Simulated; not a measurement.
The system is CrSBr.

```
Br Cr S
1.0
     3.54046    0.00000    0.00000
     0.00000    4.75547    0.00000
     0.00000    0.00000    8.39404
Br Cr S
2 2 2
Direct
  0.50000 0.50000 0.33404
  0.00000 0.00000 0.66596
  0.00000 0.50000 0.12126
  0.50000 0.00000 0.87874
  0.00000 0.00000 0.07050
  0.50000 0.50000 0.92950
```

The cell is a database's computed one.

Alike in all runs: program unnamed; functional PBE; potentials or basis built-in PAW; cutoff 420 eV (not typed: the program's choice for these potentials); k mesh 6 × 5 × 3; occupations fermi-dirac, width 0.05 eV.

Problem. Only the start or the spin constraint differs. Which run ends lowest in energy?
A. collinear spin, ferromagnetic start of up to 3 μB; fixed moment 6
B. collinear spin, ferromagnetic start of up to 0.75 μB; fixed moment 1.5
C. collinear spin, ferromagnetic start of up to 2.25 μB; fixed moment 4.5
D. collinear spin, program default start; fixed moment 0
E. collinear spin, ferromagnetic start of up to 3.75 μB; fixed moment 7.5
F. collinear spin, ferromagnetic start of up to 1.5 μB; fixed moment 3

Solution. A.

```csv
start,free energy over the lowest (meV/atom),net moment (μB),site or absolute moments (μB),gap
"collinear spin, ferromagnetic start of up to 3.75 μB; fixed moment 7.5",256.2,7.50,Br +0.11; Cr +2.97; S +0.10,-
"collinear spin, ferromagnetic start of up to 1.5 μB; fixed moment 3",288.0,3.00,Br -0.00; Cr +1.38; S -0.05,-
"collinear spin, ferromagnetic start of up to 2.25 μB; fixed moment 4.5",170.5,4.50,Br -0.02; Cr +2.14; S -0.11,-
"collinear spin, program default start; fixed moment 0",473.8,0.00,-,-
"collinear spin, ferromagnetic start of up to 6 μB; fixed moment 12",1640.4,12.00,Br +0.39; Cr +3.60; S +0.77,-
"collinear spin, ferromagnetic start of up to 4.5 μB; fixed moment 9",646.7,9.00,Br +0.20; Cr +3.18; S +0.33,-
"collinear spin, ferromagnetic start of up to 0.75 μB; fixed moment 1.5",340.0,1.50,Br +0.00; Cr +0.69; S -0.02,-
"collinear spin, ferromagnetic start of up to 3 μB; fixed moment 6",0.0,6.00,Br +0.01; Cr +2.71; S -0.10,-
```

All polarised runs hold their moment fixed, so the table maps the energy against it. A still lower state may exist.

Caveats: the total moment is fixed, so each spin has its own Fermi level; forces of over 1 eV/Å show positions far from the minimum, so gaps and moduli don't describe the material at rest (some runs).

Cost: 8 timed runs behind this (PBE single point; inputs of 6 atoms) took 7.4 to 22 s of wall time each (median 15 s), on 2 threads of Arm Neoverse V1. Launch command: `dft run input.yaml --threads 2 --pin off --max-ram 5632MiB --backend cpu --events-out ev --progress --plain --runs-dir out`. The hosts were shared, and the program was a development build.
